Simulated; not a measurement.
# GaP (F-43m): relaxations under a series of pressures in Python

How does GaP (F-43m) give way under pressure? The task is relaxations under a series of pressures, for GaP (F-43m).

Computed with the Python package of the program. Level of theory: DFT PBE, plane waves, PAW.

**Measured values to compare with.**

From “Selective Growth of GaP Crystals on CMOS-Compatible Si Nanotip Wafers by Gas Source Molecular Beam Epitaxy”, 2024, pmc:10995952, for a bulk crystal of GaP: lattice constant a 5.4505 Å.

The results are compared with them further down.

### 1 The structure

The structure is cubic, space group F-43m (No. 216). The conventional cell has a = 5.451 Å, b = 5.451 Å, c = 5.451 Å, α = 90.00°, β = 90.00°, γ = 90.00°. Around Ga (site symmetry -43m) lie 4 P at 2.36 Å. P (site symmetry -43m) has 4 Ga at 2.36 Å as nearest neighbours.

The script holds or builds the structure itself.

### 2 Script

File gap_compress.py:

```python
"""Cell of GaP under pressure."""

import warnings

import dft as az
import numpy as np

def edges_and_angles(cell):
    cell = np.asarray(cell)
    a, b, c = np.linalg.norm(cell, axis=1)
    cosines = cell[1] @ cell[2] / (b * c), cell[0] @ cell[2] / (a * c), cell[0] @ cell[1] / (a * b)
    return (a, b, c, *np.degrees(np.arccos(cosines)))

warnings.simplefilter("ignore", az.DeckWarning)

lattice = az.Lattice.of(
    (0.0, 2.72525, 2.72525),
    (2.72525, 0.0, 2.72525),
    (2.72525, 2.72525, 0.0),
)
sites = [
    ("Ga", (0.0, 0.0, 0.0)),
    ("P", (0.25, 0.25, 0.25)),
]
crystal = az.Crystal(lattice=lattice)
for symbol, position in sites:
    crystal = crystal.atom(symbol, position)

model = (
    crystal.calculation()
    .occupations("fixed")
    .functional("pbe")
    .kpoints(mesh=(7, 7, 7))  # the mesh must be finer for metals
)

# H = F + PV, with 1 GPa A^3 = 1/160.21766 eV
rows = []
for pressure in [0, 2, 4, 6, 8]:
    done = model.relax(cell=True, pressure=pressure, force_tolerance=0.01).run(threads=1)
    cell = done.lattice.cell_ang
    n_atoms = len(done.lattice.sites)
    volume = abs(np.linalg.det(cell)) / n_atoms
    enthalpy = done.report["free_energy_ev"] / n_atoms + pressure * volume / 160.21766
    rows.append((pressure, volume, enthalpy, *edges_and_angles(cell)))
    print(f"{pressure} GPa done: {volume:.4f} A^3/atom")

print(" P (GPa)  V (A^3/atom)  H (eV/atom)     a       b       c")
for row in rows:
    print("{:8.1f} {:12.4f} {:14.5f} {:7.4f} {:7.4f} {:7.4f}".format(*row[:6]))
p, v = np.array([row[0] for row in rows], float), np.array([row[1] for row in rows])
print("mean bulk modulus between rows (GPa):", np.round(-np.diff(p) / np.diff(np.log(v)), 1))
```

### 3 The calls as engine input

The package turns the script's settings into the engine's input (first run):

```yaml
crystal:
  lattice:
    - [0.0, 2.72525, 2.72525]
    - [2.72525, 0.0, 2.72525]
    - [2.72525, 2.72525, 0.0]
  atoms:
    - { symbol: Ga, position: [0.0, 0.0, 0.0] }
    - { symbol: P, position: [0.25, 0.25, 0.25] }
kpoints:
  mp_grid:
    grid: [7, 7, 7]
hamiltonian:
  xc: pbe
scf:
  occupations:
    method: fixed
relax:
  f_tol: 0.01
  cell:
    p_target: 0.0
```

### 4 Launch

On the command line:

```
$ python gap_compress.py
```

Output:

```text
0 GPa done: 20.8548 A^3/atom
2 GPa done: 20.3588 A^3/atom
4 GPa done: 19.9109 A^3/atom
6 GPa done: 19.5050 A^3/atom
8 GPa done: 19.1517 A^3/atom
 P (GPa)  V (A^3/atom)  H (eV/atom)     a       b       c
     0.0      20.8548    -2269.77687  3.8927  3.8927  3.8927
     2.0      20.3588    -2269.51963  3.8616  3.8616  3.8616
     4.0      19.9109    -2269.26835  3.8331  3.8331  3.8331
     6.0      19.5050    -2269.02231  3.8068  3.8068  3.8068
     8.0      19.1517    -2268.78103  3.7837  3.7837  3.7837
mean bulk modulus between rows (GPa): [ 83.1  89.9  97.1 109.4]
```

Run time: 17 s. Hardware: 1 thread of Intel Xeon 6975P-C (Granite Rapids), shared host; peak memory 0.41 GiB.

### 5 What each run gave

One row for each of the 5 runs:

```
run  pressure asked (GPa)  energy from run 1 (meV/atom)  final volume (Å³/atom)  pressure (GPa)  gap on the mesh (eV)  SCF cycles in all  CPU time (s)
  1                     0                          0.00                   20.85            0.04                  1.58                 21           3.2
  2                     2                          3.10                   20.36            2.00                  1.60                 20             3
  3                     4                         11.43                   19.91            4.01                  1.56                 20           3.1
  4                     6                         24.12                   19.51            6.04                  1.52                 21             3
  5                     8                         39.56                   19.15            8.00                  1.49                 26           3.9
```

### 6 How the relaxation of run 1 went

The steps of the relaxation:

| step | energy from step 1 (eV/cell) | largest force component (eV/Å) | pressure (GPa) | volume (Å³) |
| --- | --- | --- | --- | --- |
| 1 | 0.0000 | 0.0000 | 2.51 | 40.48 |
| 2 | -0.0084 | 0.0000 | 0.75 | 41.33 |
| 3 | -0.0092 | 0.0000 | 0.04 | 41.71 |
| 4 | -0.0095 | 0.0000 | 0.04 | 41.71 |

Step 1 is the start. Step 4 repeats the geometry before it on a plane-wave basis chosen anew for that cell, so its energy need not be comparable with the rows above.

Lengths and angles in the start's conventional setting:

«Before» is this run's own start.

|  | before | after | change |
| --- | --- | --- | --- |
| a (Å) | 5.450 | 5.505 | +1.0 % |
| b (Å) | 5.450 | 5.505 | +1.0 % |
| c (Å) | 5.450 | 5.505 | +1.0 % |
| volume (Å³/atom) | 20.24 | 20.85 | +3.0 % |
| shortest distance (Å) | 2.360 | 2.384 | +1.0 % |
| space group (0.01 Å) | F-43m | F-43m | same |

The run keeps the 24 symmetry operations of the start, so it could not have lowered the symmetry.

### 7 The relaxation of run 5, step by step

Relaxation path:

| step | energy from step 1 (eV/cell) | largest force component (eV/Å) | pressure (GPa) | volume (Å³) |
| --- | --- | --- | --- | --- |
| 1 | 0.0000 | 0.0000 | 2.51 | 40.48 |
| 2 | 0.0527 | 0.0000 | 7.00 | 38.66 |
| 3 | 0.0706 | 0.0000 | 8.09 | 38.27 |
| 4 | 0.0691 | 0.0000 | 8.00 | 38.30 |
| 5 | 0.0696 | 0.0000 | 8.00 | 38.30 |

Step 1 is the start. Step 5 repeats the geometry before it on a plane-wave basis chosen anew for that cell, so its energy need not be comparable with the rows above.

Lengths and angles in the start's conventional setting:

«Before» is this run's own start.

|  | before | after | change |
| --- | --- | --- | --- |
| a (Å) | 5.450 | 5.351 | -1.8 % |
| b (Å) | 5.450 | 5.351 | -1.8 % |
| c (Å) | 5.450 | 5.351 | -1.8 % |
| volume (Å³/atom) | 20.24 | 19.15 | -5.4 % |
| shortest distance (Å) | 2.360 | 2.317 | -1.8 % |
| space group (0.01 Å) | F-43m | F-43m | same |

The run keeps the 24 symmetry operations of the start, so it could not have lowered the symmetry.

Under a set pressure the enthalpy E + pV is minimised, so E itself may rise.

### 8 Summary of results

| quantity | value |
| --- | --- |
| bulk modulus between neighbouring pressures | 83.1 to 109.4 GPa |
| runs compared | 5 |
| range of energy | 39.56 meV/atom |

The crystal stiffens as it is compressed. The volume falls from 20.85 Å³ an atom at 0 GPa to 19.15 at 8 GPa, by 8.2 %. Between 0 and 2 GPa, -V dP/dV is about 83 GPa, a mean over that step. A measured lattice constant a of GaP is 5.4505 Å (quoted in “Selective Growth of GaP Crystals on CMOS-Compatible Si Nanotip Wafers by Gas Source Molecular Beam Epitaxy”, 2024, pmc:10995952); the calculated 5.505 Å misses it by +1.0 %. That is the cell relaxed with PBE, without thermal expansion or zero-point motion. In run 1, the volume grew by 3.0 % over 2 moves, and the space group stayed F-43m. In run 5, over 3 moves the cell shrank by 5.4 % in volume under the 8 GPa asked, and the space group stayed F-43m. At a fixed pressure a relaxation lowers the enthalpy F + PV, while F alone can rise. Symmetry holds the cell in this phase, so another phase that may be stable under pressure is not reached.
